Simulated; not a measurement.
# SnSe: the effect of functional

SnSe, a slab with vacuum:

```
Sn Se
1.0
     4.22741    0.00000    0.00000
     0.00000    4.22741    0.00000
     0.00000    0.00000   10.84215
Sn Se
2 2
Direct
  0.00000 0.50000 0.62777
  0.50000 0.00000 0.37223
  0.00000 0.50000 0.38396
  0.50000 0.00000 0.61604
```

The cell isn't the ideal one: volume scaled by 0.96.

Alike in all runs:

```yaml
Program: an electronic-structure code
Task: single point
Potentials_or_basis: all-electron LAPW, scalar-relativistic
Cutoff: 248 eV (chosen from the basis error)
Basis_error_allowed: 0.002 eV/atom
k_mesh: 6 × 6 × 3
Occupations: fermi-dirac, width 0.05 eV
Spin: no spin polarisation
```

One run gave: gap on the mesh 1.70 eV; largest force 0.31 eV/Å. Which functional did it use?
A. PBEsol
B. LDA
C. r2SCAN

C.

```tsv
functional	gap on the mesh (eV)	largest force (eV/Å)
LDA	1.43	0.19
PBEsol	1.43	0.31
r2SCAN	1.70	0.31
```

Caveats: spin-orbit coupling is left out, which moves the levels of the heavy elements.

A k mesh can miss the band edges.

Cost: 3 timed runs behind this (inputs of 4 atoms) needed 20 to 30 s of wall time each, on 2 threads of Arm Neoverse V1 or Arm Neoverse V2. The hosts were shared, and the program was a development build.
